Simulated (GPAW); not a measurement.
PtSe2 (Sudovikovite):

```xyz
3
Lattice="3.7240 0.0000 0.0000 -1.8620 3.2251 0.0000 0.0000 0.0000 5.0620" Properties=species:S:1:pos:R:3 pbc="T T T"
Pt    0.0000    0.0000    0.0000
Se    1.8620    1.0750    3.7965
Se    0.0000    2.1501    1.2655
```

```yaml
Program: GPAW 26.7.0
Task: relaxation of cell and atoms
Functional: BLYP
Dispersion: D3(BJ)
Potentials_or_basis: PAW data sets generated in the run's folder for this functional
Cutoff: 600 eV
Basis: pw
k_mesh: 6 × 6 × 4
Occupations: fermi-dirac, width 0.05 eV
Spin: no spin polarisation
```

At the start: pressure 5.5 GPa; volume 20.27 Å³/atom.

Task: Where does the relaxation end?

Result: Over 13 steps the energy falls by 38.4 meV/atom and the volume is 20.02 Å³/atom (-1.2 %); space group P-3m1 (No. 164, to 0.05 Å).

The path:
```tsv
step	energy change (eV)	largest force (eV/Å)	pressure (GPa)	volume (Å³)
1	0.0000	1.0701	5.55	60.80
2	-0.0453	0.7508	3.18	61.41
3	-0.0846	0.1805	-0.85	62.48
4	-0.0872	0.1075	-1.24	62.49
5	-0.0934	0.0516	-1.77	62.18
6	-0.1013	0.1852	-1.65	61.42
7	-0.1069	0.2056	-0.76	60.52
8	-0.1100	0.1139	0.21	60.01
9	-0.1111	0.0374	0.59	59.91
10	-0.1123	0.0162	0.73	59.89
11	-0.1140	0.0621	0.63	59.92
12	-0.1149	0.0440	0.28	59.99
13	-0.1151	0.0119	0.05	60.05
```

Final structure:
```xyz
3
Lattice="3.7836 0.0000 0.0000 -1.8918 3.2767 0.0000 0.0000 0.0000 4.8433" Properties=species:S:1:pos:R:3 pbc="T T T"
Pt    0.0000    0.0000    0.0000
Se    1.8918    1.0922    3.5386
Se    0.0000    2.1845    1.3046
```

Caveat: the real-space grid changes only in steps as the cell moves; pairwise dispersion overbinds metals, which lowers pressure and volume.

The BLYP+D3(BJ) cell relaxation behind this (3 atoms in its input) took 92 s on one thread of AMD EPYC 9R45 (Zen 5). The host was shared with other jobs, which can slow a run.
